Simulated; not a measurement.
A crystal relaxed with r2SCAN in a plane-wave code has space group R-3m:H (No. 166) and a = 3.337 Å, c = 24.947 Å.

```
atom  site       x       y       z
  Al    6c  0.0000  0.0000  0.8699
  Al    6c  0.0000  0.0000  0.7065
  Xx    6c  0.0000  0.0000  0.7833
  Xx    3a  0.0000  0.0000  0.0000
```

The r2SCAN gap is indirect, 1.70 eV (Γ to L), below the direct gap of 2.40 eV at L. With HSE06 the valence top lies at Γ and the conduction bottom at L, 2.16 eV higher; the smallest vertical gap, at L, is 2.90 eV. Meshes: r2SCAN 8×8×8, HSE06 6×6×6.

Problem. Which element is Xx?
A. Pb
B. Sn
C. C
D. Si

Solution. C. Xx is C: a 7-atom cell of Al4C3 (R-3m) from a materials database. Al has 4 C at 1.96–2.16 Å; Al has 4 C at 1.91–2.17 Å; C has 5 Al at 1.91–2.16 Å; C has 6 Al at 2.17 Å.

Calculated for a static, non-magnetic cell.

Timing: 6 timed runs behind this (inputs of 7 atoms) needed 2.5 s to 1.8 min of wall time each (median 14 s), on 4 threads of Arm Neoverse V1. The hosts were shared, and the program was a development build.
